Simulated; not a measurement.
**One structure, 3 elements: CaO, CaS, CaSe**

Plane-wave DFT with scalar-relativistic PAW potentials, cutoff 420 eV, Γ-centred meshes chosen by cell and gap, Gaussian smearing with energies taken to zero width. Every cell was relaxed (cell and atoms) in a run of its own, within the symmetry of its start. Functional: PBE.

All members share space group F-43m and the same sites; only the element on one set of sites changes (O, S, Se). Members needn't be the stable form of their composition. Energies over the elements, where given, are against the elements' standard states in the same functional (H₂, N₂, O₂ and halogens uncorrected, Hg as a solid). The first member:

Space group F-43m (No. 216). a = 5.244 Å, b = 5.244 Å, c = 5.244 Å, α = 90.00°, β = 90.00°, γ = 90.00°
| atom | site | symmetry | x | y | z |
| --- | --- | --- | --- | --- | --- |
| Ca | 4b | -43m | 0.5000 | 0.5000 | 0.5000 |
| O | 4c | -43m | 0.7500 | 0.7500 | 0.2500 |

**Question.** How do size, gap and binding change down the group?

**Answer.**
```tsv
compound	V (Å³/atom)	a (Å)	gap on mesh (eV)	energy over elements (eV/atom)
CaO	18.02	5.244	3.27	-2.766
CaS	31.30	6.303	3.64	-1.906
CaSe	35.74	6.588	3.17	-1.773
```

Over the series the volume grows at each step down the group; the gap has no steady trend; binding against the elements weakens. Less electronegative, larger anions gain less from charge transfer and lattice energy, in line with the weaker binding.

Cost: 7 timed runs behind this took 4 to 39 s of wall time each (median 8.2 s), on 1 to 10 threads of various AMD EPYC, Arm Neoverse and Intel Xeon processors (where recorded). Some hosts were shared with other jobs. The program was a development build.
